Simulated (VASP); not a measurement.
# Vacuum levels of a slab or layer: vacuum far too thin (2.5 Å)

Each of these inputs has this fault, where another one for the same material works. The last column compares the two results.

| Material | Functional | What happens |
|---|---|---|
| HfS₂, sheet | PBE | face levels off by up to 2.111 eV; gap on the mesh 0.499 in place of 1.335 eV |
| WSeS, sheet | LDA | energy higher by 731.3 meV/atom; face levels off by up to 3.888 eV |
| Bi₂Te₃, sheet | LDA | face levels off by up to 3.898 eV; gap on the mesh 0.109 in place of 0.949 eV |
| WS₂, sheet | r2SCAN | energy higher by 747.5 meV/atom; face levels off by up to 3.392 eV |
| ZrSe₂, sheet | LDA | face levels off by up to 2.464 eV; energy lower by 150.4 meV/atom |
| TaS₂, sheet | PBEsol | face levels off by up to 2.212 eV; energy lower by 19.3 meV/atom |
| P, sheet | r2SCAN | energy lower by 464.6 meV/atom; face levels off by up to 3.388 eV |
| BN, sheet | PBE | energy higher by 1827.8 meV/atom; face levels off by up to 6.183 eV |

The input for HfS₂ that works:

INCAR:
```
  PREC = Accurate
  ENCUT = 340
  EDIFF = 1E-6
  ISMEAR = 0
  SIGMA = 0.05
  LREAL = F
  LASPH = T
  ALGO = Normal
  NELM = 120
  LWAVE = F
  LCHARG = F
  GGA = PE
  KPAR = 4
  LVHAR = T
  LVACPOTAV = T
  LDIPOL = T
  IDIPOL = 3
  DIPOL = 0.5 0.5 0.5
  AMIN = 0.01
```

KPOINTS:
```
Automatic mesh
0
Gamma
  9 9 1
  0 0 0
```

POSCAR:
```
HfS2
1.0
    3.6454235695      0.0000000000      0.0000000000
   -1.8227117848      3.1570294187      0.0000000000
    0.0000000000      0.0000000000     17.8874414983
S Hf
2 1
Direct
    0.0000000000      1.0000000000      0.4192885830
    0.3333333334      0.6666666666      0.5807114170
    0.6666666667      0.3333333333      0.4999999895
```

Commands:
```
cat potpaw_PBE.64/S/POTCAR potpaw_PBE.64/Hf_pv/POTCAR > POTCAR
mpirun -np 4 vasp_std > vasp.out
```

Vacuum (Å): 15 becomes 2.5.

Changes against the working input:
```
(POSCAR)
-    0.0000000000      0.0000000000     17.8874414983
+    0.0000000000      0.0000000000      5.3874414983
-    0.0000000000      1.0000000000      0.4192885830
-    0.3333333334      0.6666666666      0.5807114170
-    0.6666666667      0.3333333333      0.4999999895
+    0.0000000000      1.0000000000      0.2320210810
+    0.3333333334      0.6666666666      0.7679789190
+    0.6666666667      0.3333333333      0.4999999651
```

The working inputs serve as the yardstick here. Their own meshes and cutoffs needn't be converged.

Timing: 24 timed runs behind this took 1.7 s to 48 min of wall time each (median 15 s), on 4 MPI ranks of various AMD EPYC and Intel Xeon processors. For example: LDA relaxation (3 runs, 3 to 5 atoms), 3.9 to 12 min each; PBEsol relaxation (3 atoms), 4.9 min; PBE relaxation (2 runs, 2 to 3 atoms), 5 to 7.1 min each; r2SCAN relaxation (2 runs, 3 to 4 atoms), 17 to 48 min each. This isn't a like-for-like benchmark. The hosts were shared with other jobs.
